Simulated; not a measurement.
## Ca: a faulty run and its cure

The input below was meant for crystalline Ca, with PBE, plane waves and PAW.

```yaml
crystal:
  lattice:
    - [1.971275995, -3.39549018, 0.0]
    - [1.971275995, 3.39549018, 0.0]
    - [0.0, 0.0, 6.50911174]
  atoms:
    - { symbol: Ca, position: [0.8355866, 0.1644134, 0.25] }
    - { symbol: Ca, position: [0.1644134, 0.8355866, 0.75] }
basis:
  ecutwfc: 420
kpoints:
  mp_grid: { grid: [12, 12, 8] }
hamiltonian:
  xc: scan2
scf:
  occupations: { method: gaussian, width: 0.1 }
output:
  forces: true
  stress: true
  eigenvalues: true
```

The program printed:

```text
Error: YAML parse error: error: line 14 column 7: hamiltonian.xc: unknown variant `scan2`, expected one of `lda`, `lda-pw`, `pw92`, `pbe`, `pbesol`, `rpbe`, `revpbe`, `blyp`, `pbe0`, `revpbe0`, `b3lyp`, `b3lyp5`, `hse06`, `wpbeh`, `hiss`, `lc_wpbe`, `cam_b3lyp`, `hf`, `r2scan`, `r2scanh`, `r2scan0`, `r2scan50`
  --> <input>:14:7
   |
12 |   mp_grid: { grid: [12, 12, 8] }
13 | hamiltonian:
14 |   xc: scan2
   |       ^ hamiltonian.xc: unknown variant `scan2`, expected one of `lda`, `lda-pw`, `pw92`, `pbe`, `pbesol`, `rpbe`, `revpbe`, `blyp`, `pbe0`, `revpbe0`, `b3lyp`, `b3lyp5`, `hse06`, `wpbeh`, `hiss`, `lc_wpbe`, `cam_b3lyp`, `hf`, `r2scan`, `r2scanh`, `r2scan0`, `r2scan50`
15 | scf:
16 |   occupations: { method: gaussian, width: 0.1 }
   |
```

Problem. What is the cause?
A. A cutoff meant in rydberg typed as eV
B. A functional's name that the program doesn't know
C. Spin-orbit coupling without non-collinear spin
D. A key that the program doesn't know
E. Lattice vectors converted from bohr twice

Solution. B. The name isn't in the program's list. The cure is a listed name.

Mended input, as a difference:

```diff
 hamiltonian:
-  xc: scan2
+  xc: pbe
```

With the mended input the run converges and gives a pressure of -0.47 GPa, a largest force of 0.016 eV/Å, no gap.

This form isn't the element's structure at ambient conditions.